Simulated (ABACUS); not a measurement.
**Pa under changes of volume**

One of the cells (25.441 Å³/atom); the others are scaled copies at fixed shape and fractional positions:

```
CELL_PARAMETERS angstrom
-1.97550 1.97550 1.62972
1.97550 -1.97550 1.62972
1.97550 1.97550 -1.62972
ATOMIC_POSITIONS crystal
Pa 0.00000 0.00000 0.00000
```

```yaml
Program: ABACUS 3.10.1
Functional: PBE
Potentials_or_basis: PseudoDojo NC SR 0.4.1 PBE standard, unnamed-code NC actinides
Cutoff: 1361 eV
Density_cutoff: 5442 eV
Basis: TZDP LCAO (the cutoffs set its grid)
k_mesh: 10 × 10 × 10
Occupations: fermi-dirac, width 0.05 eV
Spin: no spin polarisation
```

```csv
volume (Å³/atom),energy over the lowest point (meV/atom),pressure (GPa)
23.944,11.66,4.1
24.443,2.29,1.8
24.942,0.00,-0.4
25.441,4.18,-2.3
25.939,14.11,-4.0
26.438,?,?
```

Task: What does the run at 26.438 Å³/atom give?

Result: Energy over the lowest point 29.23 meV/atom; pressure -5.5 GPa.

Worked out: A Birch-Murnaghan fit of order 3 (a polynomial in V^(-2/3)) to the other rows has its minimum at 24.86 Å³/atom with B0 = V·E''(V) = 104 GPa and B' = 4.0 at fixed shape and positions, which overstates the stiffness. It gives 29.32 meV/atom at 26.438 Å³/atom, against the run's 29.23, and -dE/dV = -5.7 GPa, against -5.5.

Energies are extrapolated to zero smearing.

Caveats: the atomic orbitals were generated for these runs and aren't a published set; the basis of atomic orbitals isn't converged, which shifts pressures, moduli and gaps.

Timing: 6 timed runs behind this (PBE equation of state) needed 15 to 19 s of wall time each (median 17 s), on 4 MPI ranks of Intel Xeon Platinum 8375C (Ice Lake). Launch command: `OMP_NUM_THREADS=1 mpirun -np 4 abacus > log`. The hosts were shared with other jobs.
